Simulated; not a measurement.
**From the elastic tensor of Ti2O to moduli and sound speeds**

All numbers below come from DFT PBE, scalar-relativistic, plane waves, PAW. Plane waves to 420 eV; Γ-centred k mesh 18×18×10; Fermi-Dirac smearing of 0.15 eV. No spin polarisation.

The structure is trigonal, space group P-3m1 (No. 164). Conventional cell: a = 2.979 Å, b = 2.979 Å, c = 4.811 Å, α = 90.00°, β = 90.00°, γ = 120.00°. Ti (site symmetry 3m) has 3 O at 2.14 Å as nearest neighbours. O (site symmetry -3m) is surrounded by 6 Ti at 2.14 Å.

In a metal, frequencies and elastic constants depend on the k mesh and the smearing, soft modes and shear constants most. Spin polarisation was left out, and a magnetic state may lie lower. A semilocal functional can close a gap that the real compound has.

Relaxed-ion constants (GPa, on the Cartesian axes of the calculation):
C11 = 323.5, C12 = 88.0, C13 = 115.8, C14 = 38.3, C22 = 323.5, C23 = 115.8, C24 = -38.3, C33 = 331.9, C44 = 101.6, C55 = 101.6, C56 = 38.3, C66 = 117.8 GPa; the others vanish.

Density 5.017 g/cm³; 3 atoms in 36.98 Å³.

The values that follow are for a polycrystal of randomly turned grains, by Hill's mean where one number stands.

With S = C⁻¹: B_V = (C11+C22+C33+2(C12+C13+C23))/9, G_V = (C11+C22+C33−C12−C13−C23+3(C44+C55+C66))/15, 1/B_R = S11+S22+S33+2(S12+S13+S23), 15/G_R = 4(S11+S22+S33−S12−S13−S23)+3(S44+S55+S66); Hill is their mean. Then v_l = √((B+4G/3)/ρ), v_t = √(G/ρ), v_m = [(2/v_t³+1/v_l³)/3]^(−1/3) and Θ = (ħ/k_B)·v_m·(6π²n/V)^(1/3) for n atoms in the volume V; E = 9BG/(3B+G), ν = (3B−2G)/(2(3B+G)) and A^U = 5G_V/G_R + B_V/B_R − 6.

| Quantity | Value |
| --- | --- |
| Bulk modulus, Voigt / Reuss / Hill | 179.8 / 179.3 / 179.5 GPa |
| Shear modulus, Voigt / Reuss / Hill | 108.1 / 96.9 / 102.5 GPa |
| Young's modulus | 258 GPa |
| Poisson ratio | 0.260 |
| Pugh ratio B/G | 1.75 (over 1.75, the rule of thumb for ductile) |
| Universal anisotropy index | 0.58 |
| Longitudinal and transverse sound speeds | 7939 and 4520 m/s |
| Debye temperature from the mean sound speed | 648 K |

Cost: 1 run of about 16 core-minutes, on AMD EPYC 7R43 (Zen 3) (shared hosts).

Ti2O is almost equally stiff along the c axis and in the basal plane, with C33 (331.9 GPa) slightly above C11 (323.5 GPa), so the layered arrangement does not make it a soft layered solid. Oxygen fills alternate octahedral layers of a nearly close-packed titanium host. The metal layers facing each other across the empty sites are probably held by metallic Ti–Ti bonding rather than by weak dispersion forces, while the Ti–O bonds stiffen the filled layers.

The anisotropy lies in shear: the Voigt and Reuss bulk moduli nearly coincide, whereas the shear moduli separate. Most of this comes from C14, which couples basal strain to shear between the layers and so opens a softer combined deformation; C44 and C66 alone differ only modestly. The tensor satisfies the criteria for stability against small homogeneous strains, which says nothing about phonons at finite wavevector or decomposition into neighbouring oxides. A Pugh ratio of 1.75 sits on the dividing line and supports neither a ductile nor a brittle classification.
